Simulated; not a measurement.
**Mg-25 NMR of the central transition in MgF2**

Cell: a computed structure from the Materials Project (it need not be an observed phase).

```cif
data_MgF2
_symmetry_space_group_name_H-M 'Pa-3'
_symmetry_Int_Tables_number 205
_cell_length_a 5.0123
_cell_length_b 5.0123
_cell_length_c 5.0123
_cell_angle_alpha 90.000
_cell_angle_beta 90.000
_cell_angle_gamma 90.000
loop_
_atom_site_label
_atom_site_type_symbol
_atom_site_symmetry_multiplicity
_atom_site_Wyckoff_symbol
_atom_site_fract_x
_atom_site_fract_y
_atom_site_fract_z
Mg Mg 4 a 0.0000 0.5000 0.5000
F F 8 c 0.3399 0.1601 0.8399
```

One atom of each set is listed.

Method: Kohn–Sham DFT, PBE, plane waves and PAW, scalar-relativistic, 420 eV cutoff, Γ-centred 5×5×5 k-points, Fermi–Dirac smearing 0.02 eV.

Mg-25 has I = 5/2 and Q = 199.4 mb (Pyykkö 2018); at 28.2 T its Larmor frequency is ν₀ = 73.6 MHz. Only the quadrupole interaction is simulated: positions count from each site's isotropic chemical shift, and J coupling is left out, as are shift anisotropy and dipolar coupling, which fast spinning averages.

**Question.** Give C_Q, η, the quadrupolar product P_Q = |C_Q|(1 + η²/3)^½, the second-order isotropic shift and the breadth of the pattern (fast magic-angle spinning) for each Mg site.

**Answer.** 

```csv
site,first shell,C_Q (MHz),η,P_Q (MHz),δ_QIS (ppm),breadth (kHz)
Mg,6 F at 2.05 Å,6.43,0.00,6.43,-45.8,7.23
```

δ_QIS = −(ν_Q²/30ν₀²)[I(I+1) − 3/4](1 + η²/3) × 10⁶ ppm with ν_Q = 3|C_Q|/[2I(2I−1)]; it falls as 1/B₀² in ppm, and the breadth as 1/B₀ in kHz.

An axis of threefold or higher order runs through Mg, so V_zz lies along it and η is zero.

The run behind this (12 atoms in its input) took 8.3 s on one thread of Intel Xeon Platinum 8375C (Ice Lake). Command: `dft run input.yaml --threads 1 --pin off --max-ram 2560MiB --backend cpu --events-out ev --progress --plain --runs-dir out`. The host was shared, so the time is rough. The program was a development build.
